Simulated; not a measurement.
# RbBH₄: a line through an energy map

The task here is to estimate one member of a computed series from the others.

Computed with an electronic-structure code (DFT PBE, scalar-relativistic, plane waves, PAW, unless a step's input says otherwise).

16 further runs of the same task are left out: 16 set aside as unsound or not needed.

## The structure to begin with

Symmetry: F-43m, No. 216, cubic system. The conventional cell has a = 7.030 Å, b = 7.030 Å, c = 7.030 Å, α = 90.00°, β = 90.00°, γ = 90.00°. Rb (site symmetry -43m) is surrounded by 12 H at 2.98 Å. Around B (site symmetry -43m) lie 4 H at 1.23 Å. H (site symmetry 3m) is surrounded by 1 B at 1.23 Å.

Structure file:

```xyz
6
Lattice="0.0000 3.5150 3.5150 3.5150 0.0000 3.5150 3.5150 3.5150 0.0000" Properties=species:S:1:pos:R:3 pbc="T T T"
Rb    0.0000    0.0000    0.0000
B     3.5150    3.5150    3.5150
H     4.2258    4.2258    4.2258
H     4.2258    2.8043    2.8043
H     2.8043    2.8043    4.2258
H     2.8043    4.2258    2.8043
```

It goes back to an entry of the Materials Project, which need not be the stable form.

It is the result of an earlier relaxation at this level (volume 14.48 Å³/atom; gap on the mesh: 6.11 eV).

## What is varied

The energy is mapped over volume and the cell's shape.

- volume per atom: 7 values from 12.16 to 16.79 Å³
- c/a of the conventional cell: 7 values from 0.886 to 1.128

Nothing else is relaxed (fractional coordinates fixed). Energies count from the relaxed crystal. Points are written as (first, second).

The first run:

Contents of input.yaml:

```yaml
crystal:
  lattice:
    - [0.0, 3.4065813377, 3.2724124282]
    - [3.2724124282, 0.0, 3.2724124282]
    - [3.2724124282, 3.4065813377, 0.0]
  atoms:
    - { symbol: Rb, position: [0.0, 0.0, 0.0] }
    - { symbol: B, position: [0.5, 0.5, 0.5] }
    - { symbol: H, position: [0.6010972878, 0.6010972878, 0.6010972878] }
    - { symbol: H, position: [0.1967081367, 0.6010972878, 0.6010972878] }
    - { symbol: H, position: [0.6010972878, 0.6010972878, 0.1967081367] }
    - { symbol: H, position: [0.6010972878, 0.1967081367, 0.6010972878] }
basis:
  ecutwfc: 520.0
kpoints:
  mp_grid: { grid: [6, 6, 6] }
hamiltonian:
  xc: pbe
scf:
  occupations: { method: gaussian, width: 0.05 }
output:
  forces: true
  stress: true
  eigenvalues: true
```

Started as:

```
dft run input.yaml --threads 1 --pin off --max-ram 2048MiB --backend cpu --events-out ev --progress --plain --runs-dir out
```

Steps of the session up to this table: Grid point (12.16 Å³, 1.041); Grid point (13.71 Å³, 1.041); The run at (14.48 Å³, 1.041); Point (15.25 Å³, 1.041); Grid point (16.02 Å³, 1.041); Point (16.79 Å³, 1.041).

One table of the session follows, with a row left open; its other results are not shown here.

It belongs to the step «The line in numbers». 

| volume per atom (Å³) | energy (meV/atom) | slope (meV/atom per Å³) | pressure (GPa) | band gap on the k-mesh (eV) | largest force on an atom (eV/Å) |
| --- | --- | --- | --- | --- | --- |
| 12.16 | 51.1 | −48 | 7.7 | 6.04 | 1.46 |
| 12.93 | ? | ? | ? | ? | ? |
| 13.71 | 6.5 | −13 | 2.0 | 6.01 | 0.43 |
| 14.48 | 1.7 | 0 | 0.1 | 5.99 | 0.11 |
| 15.25 | 5.4 | 9 | −1.5 | 5.83 | 0.39 |
| 16.02 | 15.7 | 17 | −2.7 | 5.64 | 0.71 |
| 16.79 | 31.3 | 23 | −3.7 | 5.47 | 0.99 |

Estimate the missing values for volume per atom (Å³) = 12.93.

Worked estimate for «energy (meV/atom)». A straight line through the neighbours (12.16, 51.1) and (13.71, 6.5) gives 51.1 + (6.5 − 51.1) × (12.93 − 12.16) / (13.71 − 12.16) = 28.9; a parabola fitted to 3 rows on both sides gives 23.1.

As computed: energy (meV/atom): 22.0; slope (meV/atom per Å³): −28; pressure (GPa): 4.5; band gap on the k-mesh (eV): 6.03; largest force on an atom (eV/Å): 0.90. In «energy (meV/atom)» the line misses by +6.9 and the parabola by +1.1.

Energies count from the relaxed crystal. Rows without a step come from runs not printed here or follow by symmetry. Slopes come from the forces (and the stress, where the cell changes), not from differences of energies.

What this shows: Along the line the energy is lowest at 14.48 Å³, 1.7 meV/atom from the zero. V·d²E/dV² there is about 32 GPa, a bulk modulus under this line's constraint. The well is lopsided: two grid steps out, the energy rises by 20.3 meV/atom towards smaller values and 14.0 meV/atom towards larger ones. The highest point computed, at 12.16 Å³, lies 49.3 meV/atom above the lowest. A rigid map gives upper bounds: relaxing the other coordinates can only lower a point.

Timing: 8 timed runs behind this (inputs of 6 atoms) took 4.5 s to 4.3 min of wall time each (median 5.5 s), on one thread of Arm Neoverse V1. Of these: PBE single point (6 runs), 4.5 to 5.6 s each; PBE cell relaxation, 14 s. This isn't a like-for-like benchmark. The hosts were shared, and the program was a development build.
